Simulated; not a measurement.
FeCu:

```xyz
2
Lattice="1.4383 -1.9879 0.0000 1.4383 1.9879 0.0000 0.0000 0.0000 4.1381" Properties=species:S:1:pos:R:3 pbc="T T T"
Cu    1.4383    0.0000    2.0691
Fe    0.0000    0.0000    0.0000
```

The cell comes from a database or a generator and needn't be the stable form of this composition.

Alike in all runs: program unnamed; functional PBE; potentials or basis built-in PAW; cutoff 420 eV (not typed: the program's choice for these potentials); k mesh 11 × 11 × 7; occupations fermi-dirac, width 0.05 eV.

The same cell was started in several ways:

```tsv
start	free energy over the lowest (meV/atom)	net moment (μB)	site or absolute moments (μB)	gap
collinear spin, random start of up to 2.59 μB	0.0	-2.56	Cu -0.09; Fe -2.51	none (metal or under the smearing width)
collinear spin, antiferromagnetic start of up to 3 μB	0.0	-2.56	Cu -0.09; Fe -2.51	none (metal or under the smearing width)
collinear spin, ferromagnetic start of up to 3 μB	0.0	2.56	Cu +0.09; Fe +2.51	none (metal or under the smearing width)
no spin polarisation	296.2	-	-	none (metal or under the smearing width)
collinear spin, ferrimagnetic start of up to 1.5 μB	0.0	-2.56	Cu -0.09; Fe -2.51	none (metal or under the smearing width)
```

Allowing spin polarisation gains 296 meV/atom. A still lower state may exist.

Run times: 5 timed runs behind this (PBE single point; inputs of 2 atoms) took 2.3 to 8.8 s of wall time each (median 8.6 s), on 2 threads of Arm Neoverse V1. Launch command: `dft run input.yaml --threads 2 --pin off --max-ram 5632MiB --backend cpu --events-out ev --progress --plain --runs-dir out`. The hosts were shared with other jobs. The program was a development build.
